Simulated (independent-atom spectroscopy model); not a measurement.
## Photoelectron survey of Ca₂TiSi₂SnO₁₀

Material: Ca₂TiSi₂SnO₁₀, density 3.9 g/cm³ (from a DFT-relaxed cell). Simulated survey. Each area is atoms × Dirac-Hartree-Slater cross section × dipole angular factor (unpolarised light) × TPP-2M mean free path, with flat transmission and tabulated elemental binding energies, so there are no chemical shifts. The TPP-2M gap parameter is set to 0, which shortens the paths if the solid is an insulator. Listed are full shells bound by more than 14 eV, with kinetic energy above 150 eV and area above 1 % of the strongest (a doublet is listed only if both partners pass the cuts on binding and kinetic energy, and then whole if its stronger partner passes 1 %); Auger lines and the 2s levels of N, O and F are left out, and shallow levels are bands in real solids.

Conditions: photon energy 1486.7 eV, 54.7° between source and analyser.

| binding energy (eV) | assignment | relative intensity |
| --- | --- | --- |
| 23.9 | Sn 4d5/2 | 7.5 |
| 24.9 | Sn 4d3/2 | 5.2 |
| 25.4 | Ca 3p | 4.8 |
| 32.6 | Ti 3p | 3.8 |
| 44.3 | Ca 3s | 3.3 |
| 58.7 | Ti 3s | 2.2 |
| 83.6 | Sn 4p | 12.2 |
| 99.2 | Si 2p3/2 | 4.9 |
| 99.8 | Si 2p1/2 | 2.5 |
| 137.1 | Sn 4s | 3.6 |
| 149.7 | Si 2s | 8.5 |
| 346.2 | Ca 2p3/2 | 25.9 |
| 349.7 | Ca 2p1/2 | 13.3 |
| 438.4 | Ca 2s | 19.3 |
| 453.8 | Ti 2p3/2 | 18.6 |
| 460.2 | Ti 2p1/2 | 9.5 |
| 484.9 | Sn 3d5/2 | 51.7 |
| 493.2 | Sn 3d3/2 | 35.5 |
| 532.0 | O 1s | 100.0 |
| 560.9 | Ti 2s | 11.0 |
| 714.6 | Sn 3p3/2 | 27.7 |
| 756.5 | Sn 3p1/2 | 13.0 |
| 884.7 | Sn 3s | 8.2 |

Question: How do the shares of the listed intensity compare with the atomic fractions?

Answer: Sn: 42.0 % of the intensity, 6.2 % of the atoms; O: 25.5 % of the intensity, 62.5 % of the atoms; Ca: 17.0 % of the intensity, 12.5 % of the atoms; Ti: 11.5 % of the intensity, 6.2 % of the atoms; Si: 4.1 % of the intensity, 12.5 % of the atoms. Subshell cross sections and mean free paths differ from peak to peak.
